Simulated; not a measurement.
## MnZn: the effect of starting spin order

Crystal: MnZn.

```
Zn Mn
1.0
     2.64149    0.00000    0.00000
    -1.32075    2.28760    0.00000
     0.00000    0.00000    4.40095
Zn Mn
1 1
Direct
  0.33333 0.66667 0.00000
  0.66667 0.33333 0.50000
```

The cell comes from a database or a generator and needn't be the stable form of this composition.

Alike in all runs:

* Program: an electronic-structure code
* Task: single point
* Functional: PBE
* Potentials or basis: built-in PAW
* Cutoff: 420 eV (not typed: the program's choice for these potentials)
* k mesh: 11 × 11 × 6
* Occupations: fermi-dirac, width 0.05 eV

```csv
starting spin order,spin,starting moments,energy over the lowest run (meV/atom),pressure (GPa),final net moment (μB),final largest site moment (μB)
spin off,no spin polarisation,-,?,?,?,?
fm,"collinear spin, ferromagnetic start","[0.0, 4.0] μB",0.0,-2.5,2.25,2.27
random,"collinear spin, random start","[0.0, 1.74] μB",0.0,-2.5,2.25,2.27
```

Problem. What does the run with starting spin order spin off give?

Solution. Energy over the lowest run 122.1 meV/atom; pressure -11.7 GPa; final net moment 0.00 μB; final largest site moment 0.00 μB.

Timing: 3 timed runs behind this (PBE single point; inputs of 2 atoms) took 1.3 to 6.4 s of wall time each, on 2 threads of Arm Neoverse V2. Launch command: `dft run input.yaml --threads 2 --pin off --max-ram 5632MiB --backend cpu --events-out ev --progress --plain --runs-dir out`. The hosts were shared, and the program was a development build.
